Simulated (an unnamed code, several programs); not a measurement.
NaCoO2 (R-3m) from a database structure, relaxed with r2SCAN in the unnamed code (plane waves, PAW): it is trigonal, R-3m (No. 166); a = 2.882 Å, c = 15.481 Å in the conventional setting, 9.28 Å³ an atom. Na is surrounded by 6 O at 2.31 Å; Co is surrounded by 6 O at 1.93 Å; O is surrounded by 3 Co at 1.93 Å and 3 Na at 2.31 Å. The cell was then scaled with its shape and fractional coordinates held, which makes it stiffer than a relaxed compression. Spin-unpolarised throughout; all numbers are computed.

```
V (Å³/atom)  E (meV/atom)
      8.720         22.42
      8.998          5.28
      9.276          0.00
      9.833         18.01
```

(1) Pass a cubic E = c₀ + c₁u + c₂u² + c₃u³, with u = V − 9.207 Å³, through these points.

(2) Where is the minimum, and what bulk modulus follows?

(3) Predict the energy and the pressure at the withheld volume, 9.555 Å³.

Answers

(1) c₀ = 0.30, c₁ = -8.988, c₂ = 68.133, c₃ = -13.7114 (meV and Å³).

(2) dE/du = 0 at u = +0.067, so V₀ = 9.27 Å³. B = V₀ d²E/dV² = 9.27 × (2c₂ + 6c₃u) = 9.27 × 130.727 = 1212 meV/Å³, and 1 meV/Å³ is 0.16022 GPa: 194 GPa. A third-order Birch-Murnaghan fit to all five points gives 9.28 Å³ and 192 GPa.

(3) With u = +0.348: E ≈ 4.85 meV and P = −dE/dV ≈ -5.36 GPa. The run gives 4.75 meV and, from its stress, -5.32 GPa.

Cost: 5 of the runs behind this (r2SCAN single point; inputs of 4 atoms) needed 2 to 2.2 s of wall time each (median 2.1 s), on 2 threads of Intel Xeon 6975P-C (Granite Rapids). Launch command: `dft run input.yaml --threads 2 --pin off --max-ram 3686MiB --backend cpu --events-out ev --progress --plain --runs-dir out`. The hosts were shared with other jobs. The unnamed code was a development build.
